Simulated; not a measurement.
**How much do the gradients of LaF3 depend on the method?**

Cell: a structure deposited in the COD whose atoms were relaxed with PBE, the cell held.

Space group P6_322 (No. 182); a = 7.1760, c = 7.3440 Å, γ = 120.00°.

| site | Wyckoff | site symmetry | x | y | z |
| --- | --- | --- | --- | --- | --- |
| La | 6g | .2. | 0.3279 | 0.3279 | 0.0000 |
| F7 | 12i | 1 | 0.3448 | 0.0008 | 0.1659 |
| F19 | 4f | 3.. | 0.3333 | 0.6667 | 0.0018 |
| F23 | 2b | 3.2 | 0.0000 | 0.0000 | 0.2500 |

One atom of each set is listed.

First run. Level of theory: DFT, PBE, plane waves and PAW, scalar-relativistic, 420 eV cutoff, Γ-centred 4×4×3 k-points, Fermi–Dirac smearing 0.02 eV.

```
site  V_zz (10²¹ V/m²)     η
  La             13.05  0.26
  F7              0.84  0.73
 F19             -3.02  0.00
 F23              7.58  0.00
```

Second run. The same atoms and settings, except that spin–orbit coupling is included (fully relativistic PAW files).

Task: What does the second run give?

Result: 

```
site   V_zz     η  change of V_zz
  La  13.08  0.26           +0.03
  F7   0.84  0.74            0.00
 F19  -3.02  0.00            0.00
 F23   7.58  0.00            0.00
```

The largest change of V_zz is on La, from 13.05 to 13.08.

At this cell the principal stresses reach 5 GPa in size with PBE, which can matter for small gradients.

Time and hardware: of two timed runs behind this (inputs of 24 atoms), the shorter needed 3.5 min of wall time and the longer 6.5 min, on one thread of Intel Xeon Platinum 8488C (Sapphire Rapids). Launch command: `dft run input.yaml --threads 1 --pin off --max-ram 3072MiB --backend cpu --events-out ev --progress --plain --runs-dir out`. The hosts were shared, and the program was a development build.
